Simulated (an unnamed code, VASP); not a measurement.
## AlAs in VASP and in the unnamed code

```
As Al
1.0
     3.73375    0.00000    0.00000
    -1.86687    3.23352    0.00000
     0.00000    0.00000    5.91447
As Al
2 2
Direct
  0.33333 0.66667 0.25000
  0.66667 0.33333 0.75000
  0.00000 0.00000 0.00000
  0.00000 0.00000 0.50000
```

Change from the starting cell: volume scaled by 0.96.

Alike in both runs: task single point; functional PBE; k mesh 8 × 8 × 5; occupations fermi-dirac, width 0.05 eV; no spin polarisation.

|  | VASP | unnamed code |
| --- | --- | --- |
| version | VASP 6.6.1 | unnamed code |
| potentials or method | VASP PAW PBE potentials, release 64 (As, Al) | unnamed-code PAW |
| plane-wave cutoff (eV) | 520 | 420 |
| valence electrons in the cell | 16 | 36 |

The unnamed code gave:

```
gap on the k mesh at the Fermi level (eV)       : none
pressure (GPa)                                  : 3.5
largest component of the traceless stress (GPa) : 0.50
```

Q: Estimate VASP's values.

A: gap on the k mesh at the Fermi level (eV): none; pressure (GPa): 3.7; largest component of the traceless stress (GPa): 0.49.

A gap of «none» marks a metal or a gap that the smearing closes. The two sets of potentials don't hold the same shells in valence.

How long it took:

- unnamed code: 6 s of wall time on 2 threads of an Intel Xeon at 2.5 GHz (Skylake/Cascade Lake), started by `dft run input.yaml --threads 2 --pin off --max-ram 5120MiB --backend cpu --events-out ev --progress --plain --runs-dir out`.

Each time is that of a single run on a host shared with other jobs, which can slow it. A time includes anything else that the run computed. The unnamed code was a development build.
